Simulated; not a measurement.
Runs of the program on SnPt3. Symmetry: Pm-3m, No. 221, cubic system. Conventional cell: a = 4.000 Å, b = 4.000 Å, c = 4.000 Å, α = 90.00°, β = 90.00°, γ = 90.00°. Around Pt (site symmetry 4/mmm) lie 8 Pt at 2.83 Å and 4 Sn at 2.83 Å. Around Sn (site symmetry m-3m) lie 12 Pt at 2.83 Å.

| task | level | cutoff (eV) | basis error allowed | pressure (GPa) |
| --- | --- | --- | --- | --- |
| single point | PBEsol | 258 | 0.001 eV/atom | 1.0 |
| band structure | PBEsol | 239 | 0.002 eV/atom | 1.0 |
| band structure | LDA | 239 | 0.002 eV/atom | (a) |
| band structure | r2SCAN | 239 | 0.002 eV/atom | 4.4 |

Alike in all rows: potentials or basis all-electron LAPW, scalar-relativistic; no spin polarisation; cell as given; k mesh 7 × 7 × 7; smearing fermi-dirac 0.05 eV.

Question: Estimate the missing entries.

Answer: (a) -3.6.

Not every run made on this cell is shown here.

Cost: 4 timed runs behind this (inputs of 4 atoms) took 28 to 34 s of wall time each, on 2 threads of Arm Neoverse V1 or Intel Xeon Platinum 8259CL (Skylake/Cascade Lake). The hosts were shared with other jobs. The program was a development build.
